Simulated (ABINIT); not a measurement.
Here is an ABINIT 10.8.3 (patched build) calculation.

Contents of run.py:

```python
import json, os
import numpy as np
from ase.units import GPa
from ase.calculators.abinit import Abinit, AbinitProfile
from ase.io import read

atoms = read('BaSi2.cif')

profile = AbinitProfile(command='abinit', pp_paths=[os.path.abspath('pseudos')])
params = dict(
    pps='pawxml', xc='PBE',
    ecut=408.1708,
    pawecutdg=816.3416,
    kptopt=1,
    ngkpt=[8, 8, 5],
    nshiftk=1,
    shiftk=[0.0, 0.0, 0.0],
    ixc=11,
    nband=13,
    occopt=3,
    tsmear=0.05,
    nstep=100,
    tolvrs=1e-09,
    prtwf=0,
    prtden=0,
)

atoms.calc = Abinit(profile=profile, directory='run', **params)
energy = atoms.get_potential_energy()
forces = atoms.get_forces()
stress = atoms.get_stress()
print(f'energy {energy:.6f} eV')
print('forces (eV/A)')
print(np.round(forces, 5))
print('stress (GPa, Voigt, tension positive)', np.round(stress / GPa, 4))
json.dump(dict(energy=energy, forces=forces.tolist(), stress=stress.tolist(), cell=atoms.cell.tolist(), frac=atoms.get_scaled_positions(wrap=False).tolist()), open('results.json', 'w'))
```

The input BaSi2.cif:

```cif
data_BaSi2
_cell_length_a 4.06202531
_cell_length_b 4.06202531
_cell_length_c 5.40910811
_cell_angle_alpha 90.00000000
_cell_angle_beta 90.00000000
_cell_angle_gamma 120.00000000
_space_group_name_H-M_alt 'P1'
_space_group_name_Hall 'P 1'
_space_group_IT_number 1
loop_
_space_group_symop_operation_xyz
'x,y,z'
loop_
_atom_site_label
_atom_site_type_symbol
_atom_site_symmetry_multiplicity
_atom_site_Wyckoff_symbol
_atom_site_fract_x
_atom_site_fract_y
_atom_site_fract_z
_atom_site_occupancy
Ba1 Ba 1 a 0.0000000000 0.0000000000 0.0000000000 1
Si1 Si 1 a 0.3333333333 0.6666666667 0.4357641500 1
Si2 Si 1 a 0.6666666667 0.3333333333 0.5642358500 1
```

Potentials or basis: JTH PAW PBE v2.0.

Run with:

```sh
$ python run.py
```

Estimate the pressure.

0.0 GPa.

What does it give for the band gap on the k mesh?

None (metal or under the smearing width).

Forces in eV/Å, atoms in the order of the input:
```
Ba   0.000  0.000  0.000
Si   0.000  0.000 -0.050
Si   0.000  0.000  0.050
```

Caveat: this set's barium file shifts pressures by 1.5 GPa and gaps by 0.1 eV against other sets. Spin-orbit coupling is left out, which matters for the levels of Ba.

Run time: the PBE single point behind this (3 atoms in its input) took 22 s (wall time) on one thread of Arm Neoverse V2. The host was shared with other jobs.
